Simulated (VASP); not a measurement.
# Sr (Fm-3m) in VASP: notebook, part 2 of 2

VASP 6.6.1. Earlier steps stand in the parts before.

## Step 5: Equation of state, PBE, 54.07 Å³/atom (volume scaled by 0.96)

INCAR reads:

```
  PREC = Accurate
  ENCUT = 520
  EDIFF = 1E-7
  ISMEAR = -1
  SIGMA = 0.05
  LREAL = F
  LASPH = T
  NELM = 100
  ALGO = Normal
  ISIF = 2
  LWAVE = F
  LCHARG = F
  GGA = PE
  NBANDS = 11
```

KPOINTS reads:

```
Automatic mesh
0
Gamma
  8 8 8
```

POSCAR reads:

```
Sr
1.0
    0.0000000000      3.0012321217      3.0012321217
    3.0012321217      0.0000000000      3.0012321217
    3.0012321217      3.0012321217      0.0000000000
Sr
1
Direct
    0.0000000000      0.0000000000      0.0000000000
```

On the command line:

```
$ cat potpaw_PBE.64/Sr_sv/POTCAR > POTCAR
$ mpirun -np 1 vasp_std > vasp.out
```

It took 10 s on 1 thread of Intel Xeon 6975P-C (Granite Rapids), shared host; peak memory 0.15 GiB.

It converged, with:

```
Free energy            : -1.6460 eV
Pressure               : 0.1 GPa
Band gap on the k mesh : none (metal or under the smearing width)
```

## Step 6: Equation of state, PBE, 55.19 Å³/atom (volume scaled by 0.98)

INCAR reads:

```
PREC     = Accurate       # precision mode
ENCUT    = 520            # plane-wave cutoff, eV
EDIFF    = 1E-7           # SCF threshold, eV
ISMEAR   = -1             # smearing method
SIGMA    = 0.05           # smearing width, eV
LREAL    = F              # projectors in reciprocal space
LASPH    = T              # aspherical terms in the spheres
NELM     = 100            # most SCF steps
ALGO     = Normal         # electronic algorithm
ISIF     = 2              # what is computed and relaxed
LWAVE    = F              # write WAVECAR
LCHARG   = F              # write CHGCAR
GGA      = PE             # functional
NBANDS   = 11             # bands
```

KPOINTS reads:

```
regular mesh
0
Gamma
  8 8 8
```

POSCAR reads:

```
Sr
1.0
    0.0000000000      3.0219309284      3.0219309284
    3.0219309284      0.0000000000      3.0219309284
    3.0219309284      3.0219309284      0.0000000000
Sr
1
Direct
    0.0000000000      0.0000000000      0.0000000000
```

Potentials or basis: VASP PAW PBE potentials, release 64 (Sr_sv).

On the command line:

```
$ cat potpaw_PBE.64/Sr_sv/POTCAR > POTCAR
$ mpirun -np 1 vasp_std > vasp.out
```

It took 11 s on 1 thread of Intel Xeon 6975P-C (Granite Rapids), shared host; peak memory 0.16 GiB.

It converged, with:

```yaml
Free_energy: -1.6462 eV
Pressure: -0.1 GPa
Band_gap_on_the_k_mesh: none (metal or under the smearing width)
```

## Step 7: Equation of state, PBE, 57.45 Å³/atom (volume scaled by 1.02)

INCAR reads:

```
SYSTEM = Sr
PREC     = Accurate       ! precision mode
ENCUT    = 520            ! plane-wave cutoff, eV
EDIFF    = 1E-7           ! SCF threshold, eV
ISMEAR   = -1             ! smearing method
SIGMA    = 0.05           ! smearing width, eV
LREAL    = .FALSE.        ! projectors in reciprocal space
LASPH    = .TRUE.         ! aspherical terms in the spheres
NELM     = 60             ! most SCF steps
ALGO     = Normal         ! electronic algorithm
ISIF     = 2              ! what is computed and relaxed
LWAVE    = .FALSE.        ! write WAVECAR
LCHARG   = .FALSE.        ! write CHGCAR
GGA      = PE             ! functional
NBANDS   = 11             ! bands
```

KPOINTS reads:

```
Automatic mesh
0
G
  8 8 8
  0 0 0
```

POSCAR reads:

```
Sr
1.0
    0.0000000000      3.0624986004      3.0624986004
    3.0624986004      0.0000000000      3.0624986004
    3.0624986004      3.0624986004      0.0000000000
Sr
1
Direct
    0.0000000000      0.0000000000      0.0000000000
```

On the command line:

```
$ cat potpaw_PBE.64/Sr_sv/POTCAR > POTCAR
$ mpirun -np 1 vasp_std > vasp.out
```

It took 10 s on 1 thread of Intel Xeon 6975P-C (Granite Rapids), shared host; peak memory 0.16 GiB.

Results (log left out):

* Free energy: -1.6418 eV
* Pressure: -0.5 GPa
* Band gap on the k mesh: none (metal or under the smearing width)

## Step 8: Equation of state, PBE, 58.57 Å³/atom (volume scaled by 1.04)

INCAR reads:

```
PREC = Accurate
ENCUT = 520
EDIFF = 1E-7
ISMEAR = -1
SIGMA = 0.05
LREAL = False
LASPH = True
NELM = 80
ALGO = Normal
ISIF = 2
LWAVE = False
LCHARG = False
GGA = PE
NBANDS = 11
```

KPOINTS reads:

```
Automatic mesh
0
Gamma
  8 8 8
```

POSCAR reads:

```
Sr
1.0
    0.0000000000      3.0823855122      3.0823855122
    3.0823855122      0.0000000000      3.0823855122
    3.0823855122      3.0823855122      0.0000000000
Sr
1
Direct
    0.0000000000      0.0000000000      0.0000000000
```

On the command line:

```
$ cat potpaw_PBE.64/Sr_sv/POTCAR > POTCAR
$ mpirun -np 1 vasp_std > vasp.out
```

Wall time 11 s (1 thread of Intel Xeon 6975P-C (Granite Rapids), shared host); peak memory 0.16 GiB.

The run converged. Its results:

```
Free energy            : -1.6376 eV
Pressure               : -0.7 GPa
Band gap on the k mesh : none (metal or under the smearing width)
```

## Step 9: Equation of state, PBE, 59.70 Å³/atom (volume scaled by 1.06)

INCAR reads:

```
PREC = Accurate
ENCUT = 520
EDIFF = 1E-7
ISMEAR = -1
SIGMA = 0.05
LREAL = F
LASPH = T
NELM = 60
ALGO = Normal
ISIF = 2
LWAVE = F
LCHARG = F
GGA = PE
NBANDS = 11
```

KPOINTS is that of step 8.

POSCAR reads:

```
Sr
1.0
    0.0000000000      3.1020190703      3.1020190703
    3.1020190703      0.0000000000      3.1020190703
    3.1020190703      3.1020190703      0.0000000000
Sr
1
Direct
    0.0000000000      0.0000000000      0.0000000000
```

Potentials or basis: VASP PAW PBE potentials, release 64 (Sr_sv).

On the command line:

```
$ cat potpaw_PBE.64/Sr_sv/POTCAR > POTCAR
$ mpirun -np 1 vasp_std > vasp.out
```

It took 13 s on 1 thread of Intel Xeon 6975P-C (Granite Rapids), shared host; peak memory 0.19 GiB.

Results (log left out):

```yaml
Free_energy: -1.6320 eV
Pressure: -0.9 GPa
Band_gap_on_the_k_mesh: none (metal or under the smearing width)
```

## Step 10: Equation of state, PBE

Potentials or basis: VASP PAW PBE potentials, release 64 (Sr_sv).

No new run: the results of the series are fitted here.

What came out:

| Item | Value |
| --- | --- |
| Equilibrium volume | 54.76 Å³/atom |
| Bulk modulus | 11.7 GPa |
| Pressure derivative of the bulk modulus | 3.4 |

Energy against volume, from the lowest point:
| volume (Å³/atom) | energy (meV/atom) |
| --- | --- |
| 52.940 | 2.18 |
| 54.067 | 0.20 |
| 55.193 | 0.00 |
| 56.319 | 1.44 |
| 57.446 | 4.35 |
| 58.572 | 8.64 |
| 59.698 | 14.18 |

## Step 11: Single point, PBEsol

INCAR reads:

```
SYSTEM = Sr
PREC = Accurate
ENCUT = 520
EDIFF = 1E-7
ISMEAR = -1
SIGMA = 0.05
LREAL = .FALSE.
LASPH = .TRUE.
NELM = 100
ALGO = Normal
ISIF = 2
LWAVE = .FALSE.
LCHARG = .FALSE.
GGA = PS
NBANDS = 11
```

KPOINTS reads:

```
regular mesh
0
G
  8 8 8
  0 0 0
```

POSCAR reads:

```
Sr
1.0
    0.0000000000      3.0423500000      3.0423500000
    3.0423500000      0.0000000000      3.0423500000
    3.0423500000      3.0423500000      0.0000000000
Sr
1
Direct
    0.0000000000      0.0000000000      0.0000000000
```

On the command line:

```
$ cat potpaw_PBE.64/Sr_sv/POTCAR > POTCAR
$ mpirun -np 1 vasp_std > vasp.out
```

Wall time 12 s (1 thread of Intel Xeon Platinum 8259CL at 2.50GHz (Skylake/Cascade Lake), shared host); peak memory 0.17 GiB.

Results (log left out):

* Free energy: -1.8358 eV
* Pressure: -0.9 GPa
* Band gap on the k mesh: none (metal or under the smearing width)

Levels at points of the mesh, in eV from the Fermi level:
| k point | band 1 | band 2 | band 3 | band 4 | band 5 | band 6 | band 7 | band 8 | band 9 | band 10 |
| --- | --- | --- | --- | --- | --- | --- | --- | --- | --- | --- |
| (0.00, 0.00, 0.00) | -36.57 | -18.47 | -18.47 | -18.47 | -3.60 | 2.33 | 2.33 | 2.33 | 3.76 | 3.76 |
| (0.50, 0.00, 0.00) | -36.55 | -18.65 | -18.50 | -18.50 | -1.10 | 0.07 | 2.18 | 2.18 | 4.78 | 4.78 |
| (0.50, 0.50, 0.00) | -36.55 | -18.64 | -18.54 | -18.54 | -0.60 | 0.38 | 1.02 | 4.79 | 5.08 | 5.08 |

Caveat: the PAW data sets were made with another functional, which shifts forces and pressure a little.

## Step 12: Equation of state, PBEsol, 52.94 Å³/atom (volume scaled by 0.94)

INCAR is that of step 11.

KPOINTS is that of step 11.

POSCAR reads:

```
Sr
1.0
    0.0000000000      2.9802437979      2.9802437979
    2.9802437979      0.0000000000      2.9802437979
    2.9802437979      2.9802437979      0.0000000000
Sr
1
Direct
    0.0000000000      0.0000000000      0.0000000000
```

Potentials or basis: VASP PAW PBE potentials, release 64 (Sr_sv).

On the command line:

```
$ cat potpaw_PBE.64/Sr_sv/POTCAR > POTCAR
$ mpirun -np 1 vasp_std > vasp.out
```

It took 12 s on 1 thread of Intel Xeon Platinum 8259CL at 2.50GHz (Skylake/Cascade Lake), shared host; peak memory 0.17 GiB.

Results (log left out):

```yaml
Free_energy: -1.8480 eV
Pressure: -0.2 GPa
Band_gap_on_the_k_mesh: none (metal or under the smearing width)
```

Caveat: the PAW data sets were made with another functional, which shifts forces and pressure a little.

## Step 13: Equation of state, PBEsol, 54.07 Å³/atom (volume scaled by 0.96)

INCAR is that of step 12.

KPOINTS is that of step 12.

POSCAR reads:

```
Sr
1.0
    0.0000000000      3.0012321217      3.0012321217
    3.0012321217      0.0000000000      3.0012321217
    3.0012321217      3.0012321217      0.0000000000
Sr
1
Direct
    0.0000000000      0.0000000000      0.0000000000
```

On the command line:

```
$ cat potpaw_PBE.64/Sr_sv/POTCAR > POTCAR
$ mpirun -np 1 vasp_std > vasp.out
```

Run time: 12 s. Hardware: 1 thread of Intel Xeon Platinum 8259CL at 2.50GHz (Skylake/Cascade Lake), shared host; peak memory 0.17 GiB.

Results (log left out):

```yaml
Free_energy: -1.8455 eV
Pressure: -0.5 GPa
Band_gap_on_the_k_mesh: none (metal or under the smearing width)
```

Caveat: the PAW data sets were made with another functional, which shifts forces and pressure a little.

## Step 14: Equation of state, PBEsol, 55.19 Å³/atom (volume scaled by 0.98)

INCAR is that of step 13.

KPOINTS is that of step 13.

POSCAR reads:

```
Sr
1.0
    0.0000000000      3.0219309284      3.0219309284
    3.0219309284      0.0000000000      3.0219309284
    3.0219309284      3.0219309284      0.0000000000
Sr
1
Direct
    0.0000000000      0.0000000000      0.0000000000
```

On the command line:

```
$ cat potpaw_PBE.64/Sr_sv/POTCAR > POTCAR
$ mpirun -np 1 vasp_std > vasp.out
```

It took 12 s on 1 thread of Intel Xeon Platinum 8259CL at 2.50GHz (Skylake/Cascade Lake), shared host; peak memory 0.17 GiB.

It converged, with:

- Free energy: -1.8414 eV
- Pressure: -0.7 GPa
- Band gap on the k mesh: none (metal or under the smearing width)

Caveat: the PAW data sets were made with another functional, which shifts forces and pressure a little.

## Step 15: Equation of state, PBEsol, 57.45 Å³/atom (volume scaled by 1.02)

INCAR is that of step 14.

KPOINTS is that of step 14.

POSCAR reads:

```
Sr
1.0
    0.0000000000      3.0624986004      3.0624986004
    3.0624986004      0.0000000000      3.0624986004
    3.0624986004      3.0624986004      0.0000000000
Sr
1
Direct
    0.0000000000      0.0000000000      0.0000000000
```

Potentials or basis: VASP PAW PBE potentials, release 64 (Sr_sv).

On the command line:

```
$ cat potpaw_PBE.64/Sr_sv/POTCAR > POTCAR
$ mpirun -np 1 vasp_std > vasp.out
```

Run time: 11 s. Hardware: 1 thread of Intel Xeon Platinum 8259CL at 2.50GHz (Skylake/Cascade Lake), shared host; peak memory 0.17 GiB.

It converged, with:

```yaml
Free_energy: -1.8290 eV
Pressure: -1.1 GPa
Band_gap_on_the_k_mesh: none (metal or under the smearing width)
```

Caveat: the PAW data sets were made with another functional, which shifts forces and pressure a little.

## Step 16: Equation of state, PBEsol, 58.57 Å³/atom (volume scaled by 1.04)

INCAR is that of step 15.

KPOINTS is that of step 15.

POSCAR reads:

```
Sr
1.0
    0.0000000000      3.0823855122      3.0823855122
    3.0823855122      0.0000000000      3.0823855122
    3.0823855122      3.0823855122      0.0000000000
Sr
1
Direct
    0.0000000000      0.0000000000      0.0000000000
```

On the command line:

```
$ cat potpaw_PBE.64/Sr_sv/POTCAR > POTCAR
$ mpirun -np 1 vasp_std > vasp.out
```

Run time: 11 s. Hardware: 1 thread of Intel Xeon Platinum 8259CL at 2.50GHz (Skylake/Cascade Lake), shared host; peak memory 0.17 GiB.

Results (log left out):

- Free energy: -1.8210 eV
- Pressure: -1.2 GPa
- Band gap on the k mesh: none (metal or under the smearing width)

Caveat: the PAW data sets were made with another functional, which shifts forces and pressure a little.

## Step 17: Equation of state, PBEsol, 59.70 Å³/atom (volume scaled by 1.06)

INCAR is that of step 16.

KPOINTS is that of step 16.

POSCAR reads:

```
Sr
1.0
    0.0000000000      3.1020190703      3.1020190703
    3.1020190703      0.0000000000      3.1020190703
    3.1020190703      3.1020190703      0.0000000000
Sr
1
Direct
    0.0000000000      0.0000000000      0.0000000000
```

On the command line:

```
$ cat potpaw_PBE.64/Sr_sv/POTCAR > POTCAR
$ mpirun -np 1 vasp_std > vasp.out
```

Run time: 17 s. Hardware: 1 thread of Intel Xeon Platinum 8259CL at 2.50GHz (Skylake/Cascade Lake), shared host; peak memory 0.2 GiB.

Results (log left out):

```yaml
Free_energy: -1.8118 eV
Pressure: -1.4 GPa
Band_gap_on_the_k_mesh: none (metal or under the smearing width)
```

Caveat: the PAW data sets were made with another functional, which shifts forces and pressure a little.

## Step 18: Single point, PBEsol (cell strained at random at fixed volume)

INCAR is that of step 17.

KPOINTS is that of step 17.

POSCAR reads:

```
Sr
1.0
    0.0661010000      3.0195770000      2.9652580000
    3.1346330000      0.0075260000      3.0238330000
    3.1289580000      3.0724770000      0.0132010000
Sr
1
Direct
   -0.0100020000     -0.0043330000      0.0149740000
```

Potentials or basis: VASP PAW PBE potentials, release 64 (Sr_sv).

On the command line:

```
$ cat potpaw_PBE.64/Sr_sv/POTCAR > POTCAR
$ mpirun -np 1 vasp_std > vasp.out
```

It took 99 s on 1 thread of Intel Xeon Platinum 8259CL at 2.50GHz (Skylake/Cascade Lake), shared host; peak memory 0.3 GiB.

It converged, with:

```yaml
Free_energy: -1.8327 eV
Pressure: -0.9 GPa
Band_gap_on_the_k_mesh: none (metal or under the smearing width)
```

Stress tensor (GPa, compression positive):
```
-1.00 -0.22 -0.28
-0.22 -0.86  0.19
-0.28  0.19 -0.78
```

Levels at points of the mesh, in eV from the Fermi level:
```
           k point  band 2  band 3  band 4  band 5  band 6  band 7  band 8  band 9
(0.00, 0.00, 0.00)  -18.47  -18.47  -18.47   -3.60    2.18    2.30    2.51    3.64
(0.50, 0.00, 0.00)  -18.66  -18.51  -18.50   -1.01    0.18    2.01    2.24    4.77
(0.00, 0.50, 0.00)  -18.65  -18.50  -18.49   -1.13    0.04    1.99    2.41    4.71
(0.50, 0.50, 0.00)  -18.64  -18.55  -18.54   -0.54    0.34    1.18    4.75    4.91
(0.00, 0.00, 0.50)  -18.65  -18.50  -18.49   -1.12    0.05    2.04    2.35    4.65
(0.50, 0.00, 0.50)  -18.64  -18.54  -18.53   -0.59    0.38    1.03    4.73    4.98
(0.00, 0.50, 0.50)  -18.64  -18.53  -18.53   -0.65    0.42    0.88    4.78    5.02
(0.50, 0.50, 0.50)  -18.65  -18.50  -18.49   -1.14    0.02    2.14    2.28    4.64
```

Caveat: the PAW data sets were made with another functional, which shifts forces and pressure a little.

## Step 19: Equation of state, PBEsol

This step only gathers the single runs of the series.

Results:

```
Equilibrium volume : 51.89 Å³/atom (rough: see the caveat)
Bulk modulus       : 12.4 GPa (rough)
```

Energy against volume, from the lowest point:
```csv
volume (Å³/atom),energy (meV/atom)
52.940,0.00
54.067,2.52
55.193,6.63
56.319,12.17
57.446,19.01
58.572,27.05
59.698,36.17
```

Caveat: the minimum lies near or beyond the end of the volumes run; the PAW data sets were made with another functional, which shifts forces and pressure a little.

## Step 20: Overview

```tsv
task	level	cell	ladder	gap on the mesh (eV)	pressure (GPa)
single point	PBE	as given	-	none	-0.3
single point	PBE	cell strained at random at fixed volume	-	none	-0.3
equation of state	PBE	as given	-	-	-
single point	PBEsol	as given	free	none	-0.9
single point	PBEsol	cell strained at random at fixed volume	free	none	-0.9
equation of state	PBEsol	as given	free	-	-
```

Alike in all rows: potentials or basis VASP PAW PBE potentials, release 64 (Sr_sv); no spin polarisation; k mesh 8 × 8 × 8; cutoff (eV) 520; smearing fermi-dirac 0.05 eV.

Caveats: the PAW data sets were made with another functional, which shifts forces and pressure a little (some runs); the minimum lies near or beyond the end of the volumes run (some runs).

Absolute energies hang on the potentials; compare differences alone.
